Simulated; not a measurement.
# Sensitivity of the gradients in NaH with Ba replacing Na to the input

This input was run with an electronic-structure code:

```yaml
crystal:
  lattice:
    - [0.0, 7.1592649956, 7.1592649956]
    - [7.1592649956, 0.0, 7.1592649956]
    - [7.1592649956, 7.1592649956, 0.0]
  atoms:
    - { symbol: Ba, position: [0.0, 0.0, 0.0] }
    - { symbol: Na, position: [0.0, 0.0, 0.3333333333] }
    - { symbol: Na, position: [0.0, 0.0, 0.6666666667] }
    - { symbol: Na, position: [0.0, 0.3333333333, 0.0] }
    - { symbol: Na, position: [0.0, 0.3333333333, 0.3333333333] }
    - { symbol: Na, position: [0.0, 0.3333333333, 0.6666666667] }
    - { symbol: Na, position: [0.0, 0.6666666667, 0.0] }
    - { symbol: Na, position: [0.0, 0.6666666667, 0.3333333333] }
    - { symbol: Na, position: [0.0, 0.6666666667, 0.6666666667] }
    - { symbol: Na, position: [0.3333333333, 0.0, 0.0] }
    - { symbol: Na, position: [0.3333333333, 0.0, 0.3333333333] }
    - { symbol: Na, position: [0.3333333333, 0.0, 0.6666666667] }
    - { symbol: Na, position: [0.3333333333, 0.3333333333, 0.0] }
    - { symbol: Na, position: [0.3333333333, 0.3333333333, 0.3333333333] }
    - { symbol: Na, position: [0.3333333333, 0.3333333333, 0.6666666667] }
    - { symbol: Na, position: [0.3333333333, 0.6666666667, 0.0] }
    - { symbol: Na, position: [0.3333333333, 0.6666666667, 0.3333333333] }
    - { symbol: Na, position: [0.3333333333, 0.6666666667, 0.6666666667] }
    - { symbol: Na, position: [0.6666666667, 0.0, 0.0] }
    - { symbol: Na, position: [0.6666666667, 0.0, 0.3333333333] }
    - { symbol: Na, position: [0.6666666667, 0.0, 0.6666666667] }
    - { symbol: Na, position: [0.6666666667, 0.3333333333, 0.0] }
    - { symbol: Na, position: [0.6666666667, 0.3333333333, 0.3333333333] }
    - { symbol: Na, position: [0.6666666667, 0.3333333333, 0.6666666667] }
    - { symbol: Na, position: [0.6666666667, 0.6666666667, 0.0] }
    - { symbol: Na, position: [0.6666666667, 0.6666666667, 0.3333333333] }
    - { symbol: Na, position: [0.6666666667, 0.6666666667, 0.6666666667] }
    - { symbol: H, position: [0.1666666667, 0.1666666667, 0.1666666667] }
    - { symbol: H, position: [0.1666666667, 0.1666666667, 0.5] }
    - { symbol: H, position: [0.1666666667, 0.1666666667, 0.8333333333] }
    - { symbol: H, position: [0.1666666667, 0.5, 0.1666666667] }
    - { symbol: H, position: [0.1666666667, 0.5, 0.5] }
    - { symbol: H, position: [0.1666666667, 0.5, 0.8333333333] }
    - { symbol: H, position: [0.1666666667, 0.8333333333, 0.1666666667] }
    - { symbol: H, position: [0.1666666667, 0.8333333333, 0.5] }
    - { symbol: H, position: [0.1666666667, 0.8333333333, 0.8333333333] }
    - { symbol: H, position: [0.5, 0.1666666667, 0.1666666667] }
    - { symbol: H, position: [0.5, 0.1666666667, 0.5] }
    - { symbol: H, position: [0.5, 0.1666666667, 0.8333333333] }
    - { symbol: H, position: [0.5, 0.5, 0.1666666667] }
    - { symbol: H, position: [0.5, 0.5, 0.5] }
    - { symbol: H, position: [0.5, 0.5, 0.8333333333] }
    - { symbol: H, position: [0.5, 0.8333333333, 0.1666666667] }
    - { symbol: H, position: [0.5, 0.8333333333, 0.5] }
    - { symbol: H, position: [0.5, 0.8333333333, 0.8333333333] }
    - { symbol: H, position: [0.8333333333, 0.1666666667, 0.1666666667] }
    - { symbol: H, position: [0.8333333333, 0.1666666667, 0.5] }
    - { symbol: H, position: [0.8333333333, 0.1666666667, 0.8333333333] }
    - { symbol: H, position: [0.8333333333, 0.5, 0.1666666667] }
    - { symbol: H, position: [0.8333333333, 0.5, 0.5] }
    - { symbol: H, position: [0.8333333333, 0.5, 0.8333333333] }
    - { symbol: H, position: [0.8333333333, 0.8333333333, 0.1666666667] }
    - { symbol: H, position: [0.8333333333, 0.8333333333, 0.5] }
    - { symbol: H, position: [0.8333333333, 0.8333333333, 0.8333333333] }
total_charge: 1
kpoints:
  mp_grid: { grid: [3, 3, 3] }
scf:
  occupations: { method: fermi_dirac, width: 0.01 }
  mixing: { preconditioner: ldos }
hamiltonian:
  xc: pbe
  pseudopotentials: { kind: paw }
output:
  forces: true
  stress: true
  populations: true
  efg:
    quadrupole_moments_barn: { Ba: 0.236, Na: 0.104, H: 0.00285783 }
    contact_densities: true
```

```sh
dft run input.yaml --threads 1 --pin off --max-ram 3072MiB --backend cpu --events-out ev --progress --plain --runs-dir out
```

It converged. Of its output the block on the nuclei alone is shown, without the SCF iterations, energies, forces and stress (one atom of each set):

```
--- PAW observables at the nuclei: V_zz in 10²¹ V/m², potentials from the cell's mean, atoms counted from 1 ---
  atom   1  Ba V_zz =    -0.000000   η = 0.0000   by run symmetry: forbidden   C_q = -0.0000 MHz
            electrostatic potential = -9615.773625 V   contact ρ = 2065485.716842 e/Å³
  atom   2  Na V_zz =    +0.398575   η = 0.3184   by run symmetry: allowed   C_q = +1.0023 MHz
            electrostatic potential = -974.117180 V   contact ρ = 5905.091645 e/Å³
  atom   5  Na V_zz =    +0.007439   η = 0.0000   by run symmetry: allowed   C_q = +0.0187 MHz
            electrostatic potential = -974.417260 V   contact ρ = 5904.962033 e/Å³
  atom  15  Na V_zz =    +0.126581   η = 0.0000   by run symmetry: allowed   C_q = +0.3183 MHz
            electrostatic potential = -974.474116 V   contact ρ = 5904.965879 e/Å³
  atom  28  H  V_zz =    -0.000826   η = 0.0000   by run symmetry: allowed   C_q = -0.0001 MHz
            electrostatic potential = -38.601161 V   contact ρ = 2.700876 e/Å³
  atom  30  H  V_zz =    +0.163245   η = 0.0000   by run symmetry: allowed   C_q = +0.0113 MHz
            electrostatic potential = -38.534964 V   contact ρ = 2.838841 e/Å³
  atom  32  H  V_zz =    +0.001949   η = 0.3330   by run symmetry: allowed   C_q = +0.0001 MHz
            electrostatic potential = -38.887500 V   contact ρ = 2.709408 e/Å³
  atom  41  H  V_zz =    +0.000000   η = 0.0000   by run symmetry: forbidden   C_q = +0.0000 MHz
            electrostatic potential = -39.037422 V   contact ρ = 2.709537 e/Å³
```

Question: Can these gradients be trusted, and how do they compare with a run on standard settings?

Answer: They agree with the standard run. Against the standard input the change is `scf.mixing.preconditioner`: not typed → ldos. A site carries the number of its first atom; V_zz in 10²¹ V/m².

```
site  atom  V_zz standard  η standard  V_zz here  η here
  Ba     1           0.00           –       0.00       –
 Na2     2           0.40        0.32       0.40    0.32
Na15    15           0.13        0.00       0.13    0.00
 H30    30           0.16        0.00       0.16    0.00
```

All printed values agree. Other sites with |V_zz| of 0.02 or less aren't listed. Mixing, solver and start steer the path to self-consistency, not the state that is reached here. SCF iterations: 7 and 7.

On the reference run: The defect repeats with the cell of 54 atoms, so it feels its images: sites between two images don't show the values beside a lone defect, and zeros or small values of η there can come from the images' arrangement. A uniform background compensates the cell's charge. Without spin–orbit coupling (the program notes it for Ba) the gradients can shift by some per cent, and by up to a factor of two, as the program warns. The neighbours have not yet relaxed around the defect (largest force 0.59 eV/Å), so a real crystal will differ.

Run times: two timed runs behind this (inputs of 54 atoms) took 77 s of wall time each, on one thread of Arm Neoverse V2. The hosts were shared, and the program was a development build.
